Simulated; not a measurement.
The system is Ac.

```xyz
1
Lattice="0.0000 2.6555 2.6555 2.6555 0.0000 2.6555 2.6555 2.6555 0.0000" Properties=species:S:1:pos:R:3 pbc="T T T"
Ac    0.0000    0.0000    0.0000
```

* Program: an electronic-structure code
* Task: relaxation of cell and atoms
* Functional: LDA
* Potentials or basis: built-in PAW earlier set
* Cutoff: 590 eV (not typed: the program's choice for these potentials)
* k mesh: 9 × 9 × 9
* Occupations: fermi-dirac, width 0.05 eV
* Spin: no spin polarisation

At the start: volume 37.45 Å³/atom.

**Question.** How do energy, volume and symmetry change on relaxing?

**Answer.** It ends after 6 steps and the volume is 40.88 Å³/atom (+9.2 %); space group Fm-3m (No. 225, to 0.05 Å).

The path:
| step | energy change (eV) | largest force (eV/Å) | volume (Å³) |
| --- | --- | --- | --- |
| 1 | 0.0000 | 0.0000 | 37.45 |
| 2 | -0.0253 | 0.0000 | 39.98 |
| 3 | -0.0270 | 0.0000 | 40.80 |
| 4 | -0.0272 | 0.0000 | 40.80 |
| 5 | -0.0272 | 0.0000 | 40.88 |
| 6 | -0.0272 | 0.0000 | 40.88 |

Final structure:
```cif
data_structure
_symmetry_space_group_name_H-M 'P 1'
_symmetry_Int_Tables_number 1
_cell_length_a 3.8667
_cell_length_b 3.8667
_cell_length_c 3.8667
_cell_angle_alpha 60.000
_cell_angle_beta 60.000
_cell_angle_gamma 60.000
_cell_volume 40.88
loop_
_atom_site_label
_atom_site_type_symbol
_atom_site_fract_x
_atom_site_fract_y
_atom_site_fract_z
_atom_site_occupancy
Ac1 Ac 0.00000 0.00000 0.00000 1
```

Caveat: the plane-wave basis is chosen anew once the cell has moved, so the energies of steps on either side of that aren't comparable; the PAW data sets come from PBE, with cores solved anew for the run's functional, which leaves a small shift of forces and pressure.

The LDA cell relaxation behind this took 9 s of wall time on 2 threads of Arm Neoverse V1, with a peak memory of 0.38 GiB. Launch command: `dft run input.yaml --threads 2 --pin off --max-ram 5632MiB --backend cpu --events-out ev --progress --plain --runs-dir out`. The host was shared with other jobs. The program was a development build.
